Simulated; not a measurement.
Runs of the program on BeNi. Symmetry: Pm-3m, No. 221, cubic system. The conventional cell has a = 2.587 Å, b = 2.587 Å, c = 2.587 Å, α = 90.00°, β = 90.00°, γ = 90.00°. Ni (site symmetry m-3m) is surrounded by 8 Be at 2.24 Å. Be (site symmetry m-3m) has 8 Ni at 2.24 Å as nearest neighbours. The cell comes from a database or a generator and needn't be the stable form of this composition.

```csv
level,pressure (GPa),moment (μB),relaxed volume (Å³/atom)
LDA,0.0,0.00,(b)
PBE,0.0,0.00,8.91
revPBE,0.0,0.00,9.08
RPBE,0.0,0.00,9.14
BLYP,0.0,0.00,(a)
```

Alike in all rows: task relaxation of cell and atoms; potentials or basis all-electron LAPW, scalar-relativistic; spin collinear, ferromagnetic start; cell relaxed; k mesh 7 × 7 × 7; smearing fermi-dirac 0.05 eV; basis error allowed 0.001 eV/atom.

Q: Estimate the missing entries.

A: (a) 9.17; (b) 8.34.

Caveats: the k mesh is thin for a metal, which can move the energy by tens of meV per atom; the starting moments weren't kept.

Wall times with 2 atoms in the input: LDA cell relaxation, 12 s; PBE cell relaxation, 13 s; BLYP cell relaxation, 15 s; revPBE cell relaxation, 15 s; RPBE cell relaxation, 15 s. They ran on 2 threads of Arm Neoverse V2. This isn't a like-for-like benchmark. The hosts were shared, and the program was a development build.
